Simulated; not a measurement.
Cell and atoms are relaxed with the symmetry kept. Start:

```xyz
5
Lattice="3.6147 0.0000 0.0000 -1.8073 3.1304 0.0000 0.0000 0.0000 6.4458" Properties=species:S:1:pos:R:3 pbc="T T T"
Zr    1.8073    1.0435    1.9074
Zr    0.0000    2.0869    4.5383
S     0.0000    0.0000    0.0000
N     1.8073    1.0435    4.0889
N     0.0000    2.0869    2.3569
```

The calculation used an electronic-structure code, DFT r2SCAN, scalar-relativistic, plane waves, PAW.

Settings: cutoff 500 eV, Γ-centred mesh 9×9×4 on the computed 5-atom cell, Gaussian smearing of 0.02 eV; no spin polarisation.

Task: What does it relax to?

Result: The volume goes up by 0.01 Å³/atom to 14.59 Å³/atom, and the energy changes by under 0.1 meV/atom. Final structure:
```
Zr S N
1.0
     3.61751    0.00000    0.00000
    -1.80876    3.13286    0.00000
     0.00000    0.00000    6.43899
Zr S N
2 1 2
Direct
  0.66667 0.33333 0.29603
  0.33333 0.66667 0.70397
  0.00000 0.00000 0.00000
  0.66667 0.33333 0.63417
  0.33333 0.66667 0.36583
```

The r2SCAN cell relaxation behind this (5 atoms in its input) took 22 s of wall time on one thread (processor not recorded). Command: `dft run input.yaml --threads 1 --pin off --max-ram 2560MiB --backend cpu --events-out ev --progress --plain --runs-dir out`. The program was a development build.
